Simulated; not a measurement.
**SnSb: energy and pressure over a range of volumes**

Aim: scale the cell of SnSb up and down at fixed shape and fractional positions, and get the equilibrium volume and bulk modulus with LAPW, PAW and all-electron datasets made for the crystal.

Computed with an electronic-structure code (DFT PBE, scalar-relativistic, unless a step's input says otherwise).

### Step 1. Starting point

Symmetry: Fm-3m, No. 225, cubic system. The conventional cell has a = 6.130 Å, b = 6.130 Å, c = 6.130 Å, α = 90.00°, β = 90.00°, γ = 90.00°. Around Sn (site symmetry m-3m) lie 6 Sb at 3.06 Å. Sb (site symmetry m-3m) has 6 Sn at 3.06 Å as nearest neighbours.

As a file:

```
Sn Sb
1.0
     0.00000    3.06500    3.06500
     3.06500    0.00000    3.06500
     3.06500    3.06500    0.00000
Sn Sb
1 1
Direct
  0.00000 0.00000 0.00000
  0.50000 0.50000 0.50000
```

The cell is a deposited one (Crystallography Open Database entry 9008724); the temperature and pressure of the measurement aren't taken into account, and nothing was relaxed.

Atoms are numbered in the order of the input: Sn1, Sb2.

### Step 2. Volume × 0.95, LAPW

Input file input.yaml:

```yaml
crystal:
  lattice:
    - [0.0, 3.0130408097, 3.0130408097]
    - [3.0130408097, 0.0, 3.0130408097]
    - [3.0130408097, 3.0130408097, 0.0]
  atoms:
    - { symbol: Sn, position: [0.0, 0.0, 0.0] }
    - { symbol: Sb, position: [0.5, 0.5, 0.5] }
kpoints:
  mp_grid: { grid: [9, 9, 9] }
scf:
  occupations: { method: fermi_dirac, width: 0.03 }
hamiltonian:
  xc: pbe
  pseudopotentials: { kind: all_electron, lapw: { basis_error: 0.001 } }
output:
  forces: true
  stress: true
  eigenvalues: true
```

Run with:

```console
$ dft run input.yaml --threads 1 --pin off --max-ram 2048MiB --backend cpu --events-out ev --progress --plain --runs-dir out
```

Log, shortened:

```text
LAPW: plane waves up to 7.450 Å⁻¹, error target 1.0e-3 eV per atom; small_component_spin mean_spin; Sn in spheres of 1.512 Å, 22 of its electrons in bands, Dirac shells []; Sb in spheres of 1.501 Å, 23 of its electrons in bands, Dirac shells []
[...]
Pseudopotentials: kind: all_electron
Pseudopotential: Sn, LAPW, valence charge 22, Koelling and Harmon's equation, gaussian nucleus
Pseudopotential: Sb, LAPW, valence charge 23, Koelling and Harmon's equation, gaussian nucleus
Functional definition: PBE
[...]
Crystal: 2 atoms, lattice volume = 54.707 Å³
Basis set: ecut = 211.4840846558605 eV, 387 PW (Γ), exchange–correlation at level 2
Bands: 27, of which v1, the nominal top of the filled ones, is band 23 counted from 1 (22 counted from 0)
Symmetry: 48 space group operations
Space group: Fm-3m (ITA 225), of the structure as read, at distance tolerance 3.8e-5 Å
k-points: 35 of 729
[...]
SCF iter   1: F=—  HF=-344457.545575 eV  |F-HF|=—  |Δ(HF+E_count)|=         —  Δρ=1.13e-2  dr2=8.00e-2  ethr=1.77e-4  ⟨swp⟩=3.1  Hψ=6264  notcnv=0
[...]
SCF iter   7: F=-344457.534416 eV  HF=-344457.534416 eV  |F-HF|=1.75e-8  |Δ(HF+E_count)|=   2.12e-7  Δρ=3.78e-6  dr2=5.51e-9  ethr=1.72e-10  ⟨swp⟩=3.0  Hψ=2951  notcnv=0
[...]
SCF converged after 7 iterations
Free energy (F): -344457.534416 eV
[...]
E sigma→0 (E₀):  -344457.531658 eV
Entropy (-TS):   -0.005517 eV (-2.759 meV/atom)
Fermi energy:    13.776455 eV
[...]
--- Forces (eV/Å), atoms counted from 1 ---
  atom   1  Sn    -0.00000000    -0.00000000     0.00000000
  atom   2  Sb     0.00000000    -0.00000000     0.00000000
[...]
--- Stress (GPa, compression-positive) ---
        4.891779      -0.000000       0.000000
       -0.000000       4.891779      -0.000000
        0.000000      -0.000000       4.891779
  P = ⅓ Tr σ = 4.8918 GPa (48.918 kbar)
--- Band table (eV; the first three rows and the last of 35) ---
[...]
```

Wall time 12 s (1 thread, shared host).

Read from it: pressure 4.89 GPa; no gap.

### Step 3. Volume × 0.95, PAW

Changes to input.yaml since step 2:

```diff
@@ -14,3 +14,3 @@
   xc: pbe
-  pseudopotentials: { kind: all_electron, lapw: { basis_error: 0.001 } }
+  pseudopotentials: { kind: paw }
 output:
@@ -19 +19,2 @@
   eigenvalues: true
+  efg: { contact_densities: true }
```

Run with:

```console
$ dft run input.yaml --threads 1 --pin off --max-ram 2048MiB --backend cpu --events-out ev --progress --plain --runs-dir out
```

Log, shortened:

```text
Sn, Sb: output.efg is read without spin–orbit coupling, which moves field gradients at and beside such atoms by some per cent and up to a factor of two; PAW files take it under magnetization.noncollinear and magnetization.spin_orbit
[...]
Pseudopotentials: kind: paw
Pseudopotential: Sn, paw, valence charge 14, recommended cutoff 420 eV (normal)
Pseudopotential: Sb, paw, valence charge 15, recommended cutoff 420 eV (normal)
[... 1 set-up line as earlier in the session ...]
[...]
Crystal: 2 atoms, lattice volume = 54.707 Å³
Basis set: ecut = 420 eV, 1067 PW (Γ), exchange–correlation on 60×60×60 points (8 copies of the dense FFT grid, shifted against one another)
Bands: 19, of which v1, the nominal top of the filled ones, is band 15 counted from 1 (14 counted from 0)
[... 2 set-up lines as earlier in the session ...]
k-points: 35 of 729
[...]
  atom   2  Sb     0.00000000    -0.00000000     0.00000000
[...]
--- Stress (GPa, compression-positive) ---
        4.885912       0.000000      -0.000000
       -0.000000       4.885912       0.000000
        0.000000      -0.000000       4.885912
  P = ⅓ Tr σ = 4.8859 GPa (48.859 kbar)
--- PAW observables at the nuclei: V_zz in 10²¹ V/m², potentials from the cell's mean, atoms counted from 1 ---
  atom   1  Sn V_zz =    -0.000000   η = 0.0000   by run symmetry: forbidden
            electrostatic potential = -8174.612311 V   contact ρ = 1236406.126402 e/Å³
  atom   2  Sb V_zz =    +0.000000   η = 0.0000   by run symmetry: forbidden
            electrostatic potential = -8411.341229 V   contact ρ = 1350099.079912 e/Å³
--- Band table (eV; the first three rows and the last of 35) ---
  k-point 0: bands = ["-17.9954", "-17.9954", "-17.9802", "-17.9802", "-17.9802", "-10.6208", "-10.6208", "-10.6096", "-10.6096", "-10.6096", "-1.2467", "8.8330", "10.0203", "10.0203", "10.0203", "15.6012", "15.6012", "15.6012", "16.2836"]
[...]
```

Run time: 4.3 s. Hardware: 1 thread, shared host.

In short: pressure 4.89 GPa; no gap.

### Step 4. Volume × 0.95, crystal datasets

Changes to input.yaml since step 3:

```diff
@@ -14,3 +14,3 @@
   xc: pbe
-  pseudopotentials: { kind: paw }
+  pseudopotentials: { kind: all_electron, datasets: crystal }
 output:
```

Run with:

```console
$ dft run input.yaml --threads 1 --pin off --max-ram 2048MiB --backend cpu --events-out ev --progress --plain --runs-dir out
```

Log, shortened:

```text
[...]
Sn, Sb: output.efg is read without spin–orbit coupling, which moves field gradients at and beside such atoms by some per cent and up to a factor of two; PAW files take it under magnetization.noncollinear and magnetization.spin_orbit
[...]
[... 1 set-up line as earlier in the session ...]
Pseudopotential: Sn, paw, valence charge 14, recommended cutoff 240 eV (normal), Koelling and Harmon's equation, gaussian nucleus
Pseudopotential: Sb, paw, valence charge 15, recommended cutoff 240 eV (normal), Koelling and Harmon's equation, gaussian nucleus
[... 1 set-up line as earlier in the session ...]
[...]
Crystal: 2 atoms, lattice volume = 54.707 Å³
Basis set: ecut = 240 eV, 459 PW (Γ), exchange–correlation on 48×48×48 points (8 copies of the dense FFT grid, shifted against one another)
Bands: 19, of which v1, the nominal top of the filled ones, is band 15 counted from 1 (14 counted from 0)
[...]
  atom   1  Sn    -0.00000000     0.00000000    -0.00000000
  atom   2  Sb     0.00000000    -0.00000000     0.00000000
[...]
--- Stress (GPa, compression-positive) ---
        4.889774       0.000000      -0.000000
       -0.000000       4.889774       0.000000
       -0.000000       0.000000       4.889774
  P = ⅓ Tr σ = 4.8898 GPa (48.898 kbar)
--- PAW observables at the nuclei: V_zz in 10²¹ V/m², potentials from the cell's mean, atoms counted from 1 ---
  atom   1  Sn V_zz =    +0.000000   η = 0.0000   by run symmetry: forbidden
            electrostatic potential = -8174.544816 V   contact ρ = 1236318.226343 e/Å³
  atom   2  Sb V_zz =    -0.000000   η = 0.0000   by run symmetry: forbidden
            electrostatic potential = -8411.284030 V   contact ρ = 1349984.121232 e/Å³
--- Band table (eV; the first three rows and the last of 35) ---
  k-point 0: bands = ["-15.0840", "-15.0840", "-15.0686", "-15.0686", "-15.0686", "-7.7078", "-7.7078", "-7.6966", "-7.6966", "-7.6966", "1.6718", "11.7525", "12.9376", "12.9376", "12.9376", "18.5171", "18.5171"]
[...]
```

Wall time 6.5 s (1 thread, shared host).

Read from it: pressure 4.89 GPa; no gap.

### Step 5. Volume × 0.975, LAPW

Input file input.yaml:

```yaml
crystal:
  lattice:
    - [0.0, 3.0392424797, 3.0392424797]
    - [3.0392424797, 0.0, 3.0392424797]
    - [3.0392424797, 3.0392424797, 0.0]
  atoms:
    - { symbol: Sn, position: [0.0, 0.0, 0.0] }
    - { symbol: Sb, position: [0.5, 0.5, 0.5] }
kpoints:
  mp_grid: { grid: [9, 9, 9] }
scf:
  occupations: { method: fermi_dirac, width: 0.03 }
hamiltonian:
  xc: pbe
  pseudopotentials: { kind: all_electron, lapw: { basis_error: 0.001 } }
output:
  forces: true
  stress: true
  eigenvalues: true
```

Run with:

```console
$ dft run input.yaml --threads 1 --pin off --max-ram 2048MiB --backend cpu --events-out ev --progress --plain --runs-dir out
```

Log, shortened:

```text
LAPW: plane waves up to 7.367 Å⁻¹, error target 1.0e-3 eV per atom; small_component_spin mean_spin; Sn in spheres of 1.526 Å, 22 of its electrons in bands, Dirac shells []; Sb in spheres of 1.514 Å, 23 of its electrons in bands, Dirac shells []
[...]
[... 4 set-up lines as earlier in the session ...]
[...]
Crystal: 2 atoms, lattice volume = 56.147 Å³
Basis set: ecut = 206.7714806119022 eV, 339 PW (Γ), exchange–correlation at level 2
Bands: 27, of which v1, the nominal top of the filled ones, is band 23 counted from 1 (22 counted from 0)
[... 2 set-up lines as earlier in the session ...]
k-points: 35 of 729
[...]
SCF iter   1: F=—  HF=-344457.581380 eV  |F-HF|=—  |Δ(HF+E_count)|=         —  Δρ=1.09e-2  dr2=7.84e-2  ethr=1.73e-4  ⟨swp⟩=3.1  Hψ=6260  notcnv=0
[...]
SCF iter   9: F=-344457.570377 eV  HF=-344457.570377 eV  |F-HF|=6.75e-9  |Δ(HF+E_count)|=   1.13e-7  Δρ=7.92e-6  dr2=6.11e-8  ethr=1.35e-9  ⟨swp⟩=2.2  Hψ=2823  notcnv=0
[...]
SCF converged after 9 iterations
Free energy (F): -344457.570377 eV
[...]
E sigma→0 (E₀):  -344457.567541 eV
Entropy (-TS):   -0.005672 eV (-2.836 meV/atom)
Fermi energy:    13.289239 eV
[...]
--- Forces (eV/Å), atoms counted from 1 ---
  atom   1  Sn    -0.00000000     0.00000000     0.00000000
  atom   2  Sb    -0.00000000     0.00000000    -0.00000000
[...]
--- Stress (GPa, compression-positive) ---
        3.163773       0.000000       0.000000
        0.000000       3.163773       0.000000
        0.000000       0.000000       3.163773
  P = ⅓ Tr σ = 3.1638 GPa (31.638 kbar)
--- Band table (eV; the first three rows and the last of 35) ---
[...]
```

Wall time 11 s (1 thread, shared host).

This run gives: pressure 3.16 GPa; no gap.

### Step 6. Volume × 0.975, PAW

Changes to input.yaml since step 5:

```diff
@@ -14,3 +14,3 @@
   xc: pbe
-  pseudopotentials: { kind: all_electron, lapw: { basis_error: 0.001 } }
+  pseudopotentials: { kind: paw }
 output:
@@ -19 +19,2 @@
   eigenvalues: true
+  efg: { contact_densities: true }
```

Run with:

```console
$ dft run input.yaml --threads 1 --pin off --max-ram 2048MiB --backend cpu --events-out ev --progress --plain --runs-dir out
```

Log, shortened:

```text
Sn, Sb: output.efg is read without spin–orbit coupling, which moves field gradients at and beside such atoms by some per cent and up to a factor of two; PAW files take it under magnetization.noncollinear and magnetization.spin_orbit
[...]
[... 4 set-up lines as earlier in the session ...]
[...]
Crystal: 2 atoms, lattice volume = 56.147 Å³
Basis set: ecut = 420 eV, 1067 PW (Γ), exchange–correlation on 60×60×60 points (8 copies of the dense FFT grid, shifted against one another)
Bands: 19, of which v1, the nominal top of the filled ones, is band 15 counted from 1 (14 counted from 0)
[... 2 set-up lines as earlier in the session ...]
k-points: 35 of 729
[...]
  atom   1  Sn    -0.00000000     0.00000000    -0.00000000
  atom   2  Sb     0.00000000     0.00000000     0.00000000
[...]
--- Stress (GPa, compression-positive) ---
        3.158019      -0.000000       0.000000
        0.000000       3.158019       0.000000
       -0.000000       0.000000       3.158019
  P = ⅓ Tr σ = 3.1580 GPa (31.580 kbar)
--- PAW observables at the nuclei: V_zz in 10²¹ V/m², potentials from the cell's mean, atoms counted from 1 ---
  atom   1  Sn V_zz =    -0.000000   η = 0.0000   by run symmetry: forbidden
            electrostatic potential = -8174.133984 V   contact ρ = 1236408.648867 e/Å³
  atom   2  Sb V_zz =    +0.000000   η = 0.0000   by run symmetry: forbidden
            electrostatic potential = -8410.872255 V   contact ρ = 1350101.292751 e/Å³
--- Band table (eV; the first three rows and the last of 35) ---
  k-point 0: bands = ["-18.3677", "-18.3677", "-18.3544", "-18.3544", "-18.3544", "-11.0014", "-11.0014", "-10.9911", "-10.9911", "-10.9911", "-1.4508", "8.2376", "9.6449", "9.6449", "9.6449", "15.1139", "15.1139", "15.1139", "15.8863"]
[...]
```

Wall time 5 s (1 thread, shared host).

Read from it: pressure 3.16 GPa; no gap.

[end of part 1 of 2]
